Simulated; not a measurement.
# Structures of ZrSe3: which is lowest?

Plane-wave DFT with scalar-relativistic PAW potentials, cutoff 420 eV, Γ-centred meshes chosen by cell and gap, Gaussian smearing with energies taken to zero width. Every cell was relaxed (cell and atoms) in a run of its own, within the symmetry of its start. Functional: PBE.

Relaxed structures (starts from databases or built by putting these elements on another compound's sites):
A. R-3m, 4 atoms in the computed cell, a = 8.039 Å, c = 7.306 Å; sites (symmetry × multiplicity) Zr -3m × 3, Se .2/m × 9; start: built
B. Pm-3n, 8 atoms in the computed cell, a = 5.404 Å; sites (symmetry × multiplicity) Zr m-3. × 2, Se -4m.2 × 6; start: built
C. P2_1/m, 8 atoms in the computed cell, a = 5.483 Å, b = 3.781 Å, c = 10.266 Å, β = 97.0°; sites (symmetry × multiplicity) Zr m × 2, Se m × 2 + m × 2 + m × 2; start: database
D. Pm-3m, 4 atoms in the computed cell, a = 5.235 Å; sites (symmetry × multiplicity) Zr m-3m × 1, Se 4/mm.m × 3; start: built

Q: Rank them by energy. Could pressure change the order?

A:
```tsv
structure	group	E − E(lowest) (meV/atom)	V (Å³/atom)	gap on mesh (eV)
C	P2_1/m	0.0	26.40	0.45
B	Pm-3n	389	19.73	0.00
A	R-3m	514	34.08	0.00
D	Pm-3m	547	35.86	0.00
```

C is lowest, 389 meV/atom under B. B is denser by 6.67 Å³/atom, so pressure favours it: ΔE/ΔV, with ΔE in eV and 1 eV/Å³ = 160.2 GPa, gives about 9 GPa for equal enthalpy if both cells were rigid, a rough figure since the two compress differently. Without a dispersion term the weakly bound lowest cell is too large, so ΔV and this pressure are artefacts in part: a slight pressure closes the gap between layers first. Other structures may lie lower than all of these, and vibrations aren't counted.

Run times: 4 timed runs behind this (PBE cell relaxation; inputs of 4 to 8 atoms) took 29 s to 8 min of wall time each, on one thread of Intel Xeon 6975P-C (Granite Rapids) or Intel Xeon Platinum 8259CL (Skylake/Cascade Lake). Launch command: `dft run input.yaml --threads 1 --pin off --max-ram 2560MiB --backend cpu --events-out ev --progress --plain --runs-dir out`. The hosts were shared, and the program was a development build.
